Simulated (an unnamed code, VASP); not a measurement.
## GaAs in VASP and in the unnamed code

INCAR

```
  PREC = Accurate
  ENCUT = 520
  EDIFF = 1E-7
  ISMEAR = 0
  SIGMA = 0.03
  LREAL = F
  LASPH = T
  NELM = 80
  ALGO = Fast
  ISIF = 2
  LWAVE = F
  LCHARG = F
  GGA = PE
  NBANDS = 26
```

Contents of KPOINTS:

```
Automatic mesh
0
Gamma
  8 8 4
```

File POSCAR:

```
GaAs
1.0
    3.9935904432      0.0000000000      0.0000000000
   -1.9967952216      3.4585507761      0.0000000000
    0.0000000000      0.0000000000      6.5861091900
As Ga
2 2
Direct
    0.6666666667      0.3333333333      0.8740159000
    0.3333333333      0.6666666667      0.3740159000
    0.6666666667      0.3333333333      0.4999841000
    0.3333333333      0.6666666667      0.9999841000
```

File input.yaml:

```yaml
crystal:
  lattice:
    - [3.9935904432, 0.0, 0.0]
    - [-1.9967952216, 3.4585507761, 0.0]
    - [0.0, 0.0, 6.58610919]
  atoms:
    - { symbol: As, position: [0.6666666667, 0.3333333333, 0.8740159] }
    - { symbol: As, position: [0.3333333333, 0.6666666667, 0.3740159] }
    - { symbol: Ga, position: [0.6666666667, 0.3333333333, 0.4999841] }
    - { symbol: Ga, position: [0.3333333333, 0.6666666667, 0.9999841] }
hamiltonian:
  xc: pbe
  pseudopotentials: { kind: paw }
kpoints:
  mp_grid: { grid: [8, 8, 4] }
scf:
  occupations: { method: gaussian, width: 0.03 }
output:
  forces: true
  stress: true
  eigenvalues: true
```

Measurements of this composition are mostly on another form, of space group No. 216.

Alike in both runs: task single point; functional PBE; k mesh 8 × 8 × 4; occupations gaussian, width 0.03 eV; no spin polarisation.

```csv
,VASP,unnamed code
version,VASP 6.6.1,unnamed code
potentials or method,"VASP PAW PBE potentials, release 64 (As, Ga_d)",unnamed-code PAW
plane-wave cutoff (eV),520,420
valence electrons in the cell,36,56
```

```tsv
	VASP	unnamed code	unnamed code less VASP
gap on the k mesh at the Fermi level (eV)	0.47	0.47	-0.004
least direct gap on the mesh (eV)	0.47	0.47	-0.004
pressure (GPa)	3.0	2.7	-0.21
largest component of the traceless stress (GPa)	0.07	0.08	+0.005
rms of the force components (eV/Å)	0.009	0.008	-0.0005
```

Atom by atom the forces differ by 0.000 eV/Å (rms over components). The two sets of potentials don't hold the same shells in valence.

A k mesh can miss the band edges. PBE gaps usually lie below the measured ones, often by a third to a half.

Time and hardware:

|  | VASP | unnamed code |
| --- | --- | --- |
| wall time | not given | 6.7 s |
| run on | 1 core | 2 threads |
| processor | Intel Xeon Platinum 8488C (Sapphire Rapids) | Intel Xeon at 2.5 GHz (Skylake/Cascade Lake) |
| launch command | `mpirun -np 1 vasp_std > vasp.out` | `dft run input.yaml --threads 2 --pin off --max-ram 5632MiB --backend cpu --events-out ev --progress --plain --runs-dir out` |

Each run was timed once on a shared host, so it is rough. A run may also have computed things that aren't shown. The unnamed code was a development build. These times show the scale of the cost.
